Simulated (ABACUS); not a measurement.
**SiTe2: single point with PBE**

The system is SiTe2.

```xyz
3
Lattice="3.8005 0.0000 0.0000 -1.9002 3.2913 0.0000 0.0000 0.0000 7.0791" Properties=species:S:1:pos:R:3 pbc="T T T"
Te    1.9002    1.0971    1.6041
Te    0.0000    2.1942    5.4750
Si    0.0000    0.0000    0.0000
```

The cell comes from a database or a generator and needn't be the stable form of this composition.

```
Program             : ABACUS 3.10.1
Task                : single point
Functional          : PBE
Potentials or basis : PseudoDojo NC SR 0.4.1 PBE standard
Cutoff              : 1361 eV
Density cutoff      : 5442 eV
Basis               : TZDP LCAO (the cutoffs set its grid)
k mesh              : 8 × 8 × 4
Occupations         : fermi-dirac, width 0.05 eV
Spin                : no spin polarisation
```

The pressure is 1.1 GPa. The largest force is 0.301 eV/Å and the band gap on the k mesh is none (metal or under the smearing width). The mulliken charges are Te -0.25; Si +0.50 e.

Forces in eV/Å, atoms in the order of the input:
```
Te   0.000  0.000  0.301
Te   0.000  0.000 -0.301
Si   0.000  0.000  0.000
```

Stress tensor (GPa, compression positive):
```
0.66 0.00 0.00
0.00 0.66 0.00
0.00 0.00 2.00
```

Levels at points of the mesh, in eV from the Fermi level:
| k point | band 16 | band 17 | band 18 | band 19 | band 20 | band 21 |
| --- | --- | --- | --- | --- | --- | --- |
| (0.00, 0.00, 0.00) | -0.64 | -0.09 | -0.09 | 0.95 | 3.12 | 3.33 |
| (0.50, 0.50, 0.00) | -2.85 | -1.72 | -0.47 | -0.17 | 2.87 | 3.99 |
| (0.00, 0.00, 0.50) | -0.66 | -0.04 | -0.04 | 1.73 | 2.99 | 3.19 |
| (0.50, 0.50, 0.50) | -2.65 | -1.22 | -0.67 | -0.63 | 2.72 | 3.63 |

Run time: 14 s on 4 MPI ranks on AMD EPYC 7B13 (Zen 3), on a shared host, peak memory 0.6 GiB a rank.

Caveat: the atomic orbitals were generated for these runs and aren't a published set; Mulliken charges move with the basis; this functional lacks dispersion, which binds the layers, so the pressure and a relaxed spacing across them are unreliable; the basis of atomic orbitals isn't converged, which shifts pressures, moduli and gaps. Spin-orbit coupling is left out, which matters for the levels of Te.
